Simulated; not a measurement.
Runs of the program on BiClO. Symmetry: P4/nmm, No. 129, tetragonal system. Conventional cell: a = 3.886 Å, b = 3.886 Å, c = 7.349 Å, α = 90.00°, β = 90.00°, γ = 90.00°. Bi (site symmetry 4mm) is surrounded by 4 O at 2.31 Å. Cl (site symmetry 4mm) has 5 Bi at 3.06 to 3.50 Å and 4 O at 3.24 Å and 4 Cl at 3.50 Å as nearest neighbours. Around O (site symmetry -4m2) lie 4 Bi at 2.31 Å.

```csv
task,level,spin,cell,k mesh,cutoff (eV),smearing,points for each segment of the path,gap on the mesh (eV),pressure (GPa),relaxed volume (Å³/atom),largest force (eV/Å)
single point,PBE,off,as given,7 × 7 × 4,420,gaussian 0.012 eV,-,2.64,4.2,-,0.34
band structure,revPBE,off,as given,7 × 7 × 4,420,fermi-dirac 0.05 eV,14,2.70,6.3,-,0.41
relaxation of cell and atoms,BLYP,off,relaxed,7 × 7 × 4,420,fermi-dirac 0.05 eV,-,(b),0.0,26.72,-
single point,PBE,off,as given,7 × 7 × 4,420,gaussian 0.014 eV,-,2.64,4.2,-,0.34
band structure,r2SCAN,off,as given,7 × 7 × 4,500,fermi-dirac 0.05 eV,14,3.05,1.3,-,0.04
relaxation of cell and atoms,revPBE,off,relaxed,7 × 7 × 4,420,fermi-dirac 0.05 eV,-,2.76,0.0,24.91,0.01
band structure,BLYP,off,as given,7 × 7 × 4,420,fermi-dirac 0.05 eV,14,2.74,8.6,-,0.57
band structure,r2SCAN,"SOC, no magnetisation",as given,5 × 5 × 3,500,fermi-dirac 0.05 eV,14,2.82,(a),-,0.08
```

Alike in all rows: potentials or basis built-in PAW.

**Question.** Fill in the values left out.

**Answer.** (a) 1.6; (b) 2.71.

Caveats: spin-orbit coupling is left out, which as a rule narrows the gap of such compounds by several tenths of an eV (some runs); the PAW data sets come from PBE, with cores solved anew for the run's functional, which leaves a small shift of forces and pressure (some runs); odd divisions of the mesh miss points on the zone boundary, where band edges often lie, so the gap on the mesh can be too wide (some runs); the volume moved by over 15 % (some runs); the plane-wave basis is chosen anew once the cell has moved, so the energies of steps on either side of that aren't comparable (some runs); this functional lacks dispersion, which binds the layers, so the pressure and a relaxed spacing across them are unreliable, and here the layers came unbound (some runs); the volume moved by +45 % from the deposited cell, more than functionals usually miss (some runs).

A k mesh can miss the band edges, and rows without SOC leave out spin-orbit coupling on Bi.

Wall time of the runs with 6 atoms in the input: PBE single point (2 runs), 1.9 to 2.8 s each; r2SCAN band structure, 11 s; BLYP band structure, 22 s; revPBE band structure, 31 s; revPBE cell relaxation, 45 s; BLYP cell relaxation, 72 s; r2SCAN band structure with spin-orbit coupling, 4.6 min. They ran on 2 threads of various Arm Neoverse and Intel Xeon processors. Launch command: `dft run input.yaml --threads 2 --pin off --max-ram 5632MiB --backend cpu --events-out ev --progress --plain --runs-dir out`. This isn't a like-for-like benchmark. The hosts were shared, and the program was a development build.
